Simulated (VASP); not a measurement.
## MnAu under changes of volume

One of the cells (17.164 Å³/atom); the others are scaled copies at fixed shape and fractional positions:

```
CELL_PARAMETERS angstrom
3.20984 0.00000 0.00000
0.00000 3.20984 0.00000
0.00000 0.00000 3.33178
ATOMIC_POSITIONS crystal
Au 0.00000 0.00000 0.00000
Mn 0.50000 0.50000 0.50000
```

The cell comes from a database or a generator and needn't be the stable form of this composition.

| Quantity | Value |
| --- | --- |
| Program | VASP 6.6.1 |
| Functional | PBE |
| Potentials or basis | VASP PAW PBE potentials, release 64 (Au, Mn_pv) |
| Cutoff | 520 eV |
| k mesh | 8 × 8 × 8 |
| Occupations | fermi-dirac, width 0.05 eV |
| Spin | collinear spin, ferromagnetic start |
| Starting moments | [0.0, 4.0] μB |

```tsv
volume (Å³/atom)	energy over the lowest point (meV/atom)	pressure (GPa)	moment (μB per cell)
15.818	13.36	5.8	3.97
16.154	4.03	3.1	4.02
16.491	0.00	0.7	4.07
17.164	5.80	-3.4	4.15
17.500	?	?	?
17.837	27.25	-6.8	4.22
```

Question: What does the run at 17.500 Å³/atom give?

Answer: Energy over the lowest point 14.78 meV/atom; pressure -5.2 GPa; moment 4.19 μB per cell.

Worked out: A Birch-Murnaghan fit of order 3 (a polynomial in V^(-2/3)) to the other rows has its minimum at 16.60 Å³/atom with B0 = V·E''(V) = 108 GPa and B' = 4.0 at fixed shape and positions, which overstates the stiffness. It gives 14.75 meV/atom at 17.500 Å³/atom, against the run's 14.78, and -dE/dV = -5.1 GPa, against -5.2. A straight line through the other rows of the moment, of slope 0.123 μB per Å³/atom, gives 4.19 μB, against the run's 4.19.

Energies are extrapolated to zero smearing.

Timing: 6 timed runs behind this (PBE equation of state; inputs of 2 atoms) took 46 to 78 s of wall time each (median 57 s), on one MPI rank of Intel Xeon Platinum 8488C (Sapphire Rapids). Launch command: `mpirun -np 1 vasp_std > vasp.out`. The hosts were shared with other jobs, which can slow a run.
